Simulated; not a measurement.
Method: DFT PBEsol, scalar-relativistic, plane waves, PAW.

Structure of NiO2:

```
Ni O
1.0
     2.41167   -1.39239   -0.00205
     2.41167    1.39239   -0.00205
    -1.59436    0.00000    4.85451
Ni O
1 2
Direct
  0.00000 0.00000 0.00000
  0.73036 0.73036 0.19218
  0.26964 0.26964 0.80782
```

Settings: cutoff 420 eV, Γ-centred mesh 12×12×6 on the computed 3-atom cell, Gaussian smearing of 0.02 eV; no spin polarisation.

Levels along Γ–C | C2–Y2–Γ–M2–D | D2–A–Γ | L2–Γ–V2, in eV from a zero inside the gap, sorted by energy at each point. Points in fractions of the primitive reciprocal vectors: Γ (0.000 0.000 0.000), C (-0.342 0.342 0.000), C2 (-0.658 -0.342 0.000), Y2 (-0.500 -0.500 0.000), M2 (-0.500 -0.500 0.500), D (-0.685 -0.315 0.500), D2 (-0.315 0.315 0.500), A (0.000 0.000 0.500), L2 (-0.500 0.000 0.500), V2 (-0.500 0.000 0.000).
```
point k (1/Å, with 2π) band 12  band 13  band 14  band 15  band 16  band 17
    Γ             0.000    -1.63    -1.63    -1.50    -0.82     1.80     1.80
    -             0.221    -1.76    -1.49    -1.35    -0.77     1.57     1.73
    -             0.441    -1.89    -1.34    -1.05    -0.79     1.11     1.52
    -             0.662    -1.96    -1.53    -0.98    -0.86     0.91     1.24
    -             0.883    -2.10    -1.99    -1.36    -0.82     1.02     1.04
    -             1.104    -2.75    -2.06    -1.65    -0.91     0.92     1.15
    -             1.324    -3.29    -2.27    -1.49    -1.09     0.93     1.12
    C             1.545    -3.37    -2.34    -1.31    -1.24     0.99     1.04
   C2             1.545    -3.37    -2.34    -1.31    -1.24     0.99     1.04
    -             1.647    -3.20    -2.31    -1.42    -1.18     1.04     1.05
    -             1.748    -3.02    -2.27    -1.55    -1.17     1.09     1.12
    -             1.850    -2.86    -2.23    -1.68    -1.22     1.14     1.24
    -             1.951    -2.72    -2.20    -1.83    -1.31     1.18     1.40
    -             2.053    -2.58    -2.18    -1.99    -1.43     1.20     1.56
    -             2.155    -2.45    -2.19    -2.15    -1.54     1.22     1.67
   Y2             2.256    -2.33    -2.27    -2.20    -1.58     1.23     1.71
    -             2.452    -2.45    -2.10    -1.99    -1.50     1.16     1.69
    -             2.648    -2.25    -1.79    -1.76    -1.29     1.01     1.63
    -             2.844    -2.04    -1.45    -1.44    -1.09     0.84     1.57
    -             3.040    -1.96    -1.29    -1.20    -0.85     0.87     1.58
    -             3.236    -1.88    -1.34    -1.26    -0.73     1.22     1.66
    -             3.432    -1.74    -1.51    -1.42    -0.77     1.63     1.76
    Γ             3.628    -1.63    -1.63    -1.50    -0.82     1.80     1.80
    -             3.816    -1.74    -1.51    -1.40    -0.78     1.62     1.76
    -             4.005    -1.88    -1.33    -1.20    -0.74     1.19     1.66
    -             4.194    -1.97    -1.28    -1.15    -0.79     0.75     1.57
    -             4.383    -2.07    -1.44    -1.44    -0.93     0.65     1.56
    -             4.571    -2.35    -1.76    -1.74    -1.18     0.80     1.60
    -             4.760    -2.56    -2.09    -1.97    -1.44     0.97     1.65
   M2             4.949    -2.48    -2.27    -2.16    -1.53     1.04     1.67
    -             5.068    -2.60    -2.16    -2.14    -1.47     1.04     1.61
    -             5.187    -2.78    -2.16    -1.95    -1.33     1.04     1.46
    -             5.306    -2.97    -2.20    -1.76    -1.21     1.05     1.27
    -             5.425    -3.17    -2.25    -1.59    -1.15     1.05     1.11
    -             5.545    -3.36    -2.30    -1.44    -1.16     1.00     1.05
    -             5.664    -3.44    -2.33    -1.31    -1.24     0.98     1.05
    D             5.783    -3.31    -2.33    -1.37    -1.20     0.99     1.05
   D2             5.783    -3.31    -2.33    -1.37    -1.20     0.99     1.05
    -             5.986    -2.89    -2.18    -1.60    -1.03     1.02     1.07
    -             6.189    -2.38    -2.02    -1.55    -0.94     0.94     1.12
    -             6.392    -2.01    -1.86    -1.12    -0.98     0.77     1.23
    -             6.596    -1.97    -1.59    -1.15    -0.72     0.77     1.41
    -             6.799    -1.90    -1.85    -1.30    -0.53     1.13     1.61
    -             7.002    -2.24    -1.77    -1.51    -0.54     1.60     1.76
    A             7.205    -2.44    -1.65    -1.65    -0.61     1.81     1.81
    -             7.297    -2.39    -1.65    -1.65    -0.61     1.81     1.81
    -             7.390    -2.27    -1.65    -1.65    -0.63     1.81     1.81
    -             7.482    -2.09    -1.65    -1.65    -0.66     1.81     1.81
    -             7.575    -1.89    -1.64    -1.64    -0.70     1.81     1.81
    -             7.667    -1.70    -1.64    -1.64    -0.75     1.80     1.80
    -             7.760    -1.64    -1.63    -1.55    -0.80     1.80     1.80
    Γ             7.852    -1.63    -1.63    -1.50    -0.82     1.80     1.80
   L2             7.852    -2.33    -2.27    -2.20    -1.58     1.22     1.71
    -             8.048    -2.45    -2.10    -1.99    -1.50     1.16     1.69
    -             8.244    -2.25    -1.79    -1.76    -1.29     1.00     1.63
    -             8.441    -2.04    -1.45    -1.44    -1.09     0.84     1.57
    -             8.637    -1.96    -1.29    -1.20    -0.85     0.87     1.58
    -             8.833    -1.88    -1.34    -1.26    -0.73     1.22     1.66
    -             9.029    -1.74    -1.51    -1.42    -0.77     1.63     1.76
    Γ             9.225    -1.63    -1.63    -1.50    -0.82     1.80     1.80
    -             9.413    -1.74    -1.51    -1.40    -0.78     1.62     1.76
    -             9.602    -1.88    -1.33    -1.20    -0.74     1.19     1.66
    -             9.791    -1.97    -1.28    -1.15    -0.79     0.75     1.57
    -             9.979    -2.07    -1.44    -1.44    -0.93     0.65     1.56
    -            10.168    -2.35    -1.76    -1.74    -1.18     0.80     1.60
    -            10.356    -2.57    -2.09    -1.97    -1.44     0.97     1.65
   V2            10.545    -2.49    -2.27    -2.16    -1.53     1.04     1.67
```

The cell holds layers, and where no dispersion correction was added their binding is poorly described.

A ferromagnetic start lost its moments in a first run, so spin was left out; other magnetic orders weren't tried.

Cost: 1 run of about 2.1 core-minutes, on Intel Xeon Processor @ 2.50GHz (Skylake/Cascade Lake) (shared hosts).